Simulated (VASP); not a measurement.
# Assorted systems: local potentials

PBE, local potentials, VASP 6.6.1. Cutoff, mesh and other numerical settings are chosen for each system.

| System | Space group | k mesh | Top filled level over the potential at the emptiest point (eV) | Mean exchange-correlation potential (eV) | Exchange-correlation potential at the emptiest point (eV) |
|---|---|---|---|---|---|
| GaN | P6_3mc | 14 × 14 × 8 | -3.50 | -11.72 | -5.57 |
| TiO₂ | P4_2/mnm | 9 × 9 × 13 | -6.39 | -11.40 | -5.52 |
| SnO | P4/nmm | 10 × 10 × 8 | -3.08 | -10.17 | -4.36 |
| BaTiO₃ | Pm-3m | 10 × 10 × 10 | -3.19 | -11.25 | -5.87 |
| PbO | P4/nmm | 10 × 10 × 8 | -3.91 | -9.83 | -4.12 |
| ZnS | F-43m | 12 × 12 × 12 | -5.18 | -9.63 | -4.58 |
| As | R-3m | 12 × 12 × 12 | -3.26 | -9.96 | -5.34 |

Limits: the top filled level is the valence top on the mesh where the run has a gap and the Fermi level where it has none, and both move with the k mesh.

## Input for As (R-3m)

INCAR.step1:
```
SYSTEM = As
ALGO = Normal ; EDIFF = 1E-6
ENCUT = 700 ; GGA = PE
ISMEAR = 0 ; KPAR = 2
LASPH = .True. ; LCHARG = .False.
LREAL = .False. ; LVHAR = .True.
LWAVE = .True. ; NBANDS = 12
NELM = 120 ; PREC = Accurate
SIGMA = 0.05
```

INCAR.step2, as INCAR.step1 but for:
```
- LVHAR = .True.
- LWAVE = .True.
+ ISTART = 1
+ LVTOT = .True.
+ LWAVE = .False.
```

KPOINTS:
```
Automatic mesh
0
Gamma
  12 12 12
  0 0 0
```

POSCAR:
```
As
1.0
    1.8807968987      1.0858785957      3.5140619945
   -1.8807968987      1.0858785957      3.5140619945
    0.0000000000     -2.1717571915      3.5140619945
As
2
Direct
    0.2260000000      0.2260000000      0.2260000000
    0.7740000000      0.7740000000      0.7740000000
```

Commands (each step's output is kept before the next begins):
```
cat potpaw_PBE.64/As/POTCAR > POTCAR
cp INCAR.step1 INCAR
mpirun -np 2 vasp_std > vasp.out
mv LOCPOT LOCPOT.hartree
cp INCAR.step2 INCAR
mpirun -np 2 vasp_std > vasp.out
mv LOCPOT LOCPOT.total
```

Time and hardware: 7 timed runs behind this (inputs of 2 to 6 atoms) took 27 s to 2.1 min of wall time each (median 77 s), on 2 to 4 MPI ranks of various AMD EPYC and Intel Xeon processors. The hosts were shared, so the times are rough.
